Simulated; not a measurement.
Crystal: MnPt.

```xyz
2
Lattice="2.8300 0.0000 0.0000 0.0000 2.8300 0.0000 0.0000 0.0000 3.6600" Properties=species:S:1:pos:R:3 pbc="T T T"
Pt    1.4150    1.4150    1.8300
Mn    0.0000    0.0000    0.0000
```

Alike in all runs: program unnamed; functional PBE; potentials or basis built-in PAW; cutoff 420 eV (not typed: the program's choice for these potentials); k mesh 9 × 9 × 7; occupations fermi-dirac, width 0.05 eV.

The same cell was started in several ways:

| start | free energy over the lowest (meV/atom) | net moment (μB) | site or absolute moments (μB) | gap |
| --- | --- | --- | --- | --- |
| collinear spin, random start of up to 4.77 μB | 0.0 | 4.16 | Pt +0.36; Mn +3.72 | none (metal or under the smearing width) |
| collinear spin, ferromagnetic start of up to 4 μB | 0.0 | 4.16 | Pt +0.36; Mn +3.72 | none (metal or under the smearing width) |
| no spin polarisation | 458.7 | - | - | none (metal or under the smearing width) |

Allowing spin polarisation gains 459 meV/atom. A still lower state may exist.

Timing: 3 timed runs behind this (PBE single point; inputs of 2 atoms) took 1.5 to 4.1 s of wall time each, on 2 threads of Arm Neoverse V2. Launch command: `dft run input.yaml --threads 2 --pin off --max-ram 5632MiB --backend cpu --events-out ev --progress --plain --runs-dir out`. The hosts were shared, and the program was a development build.
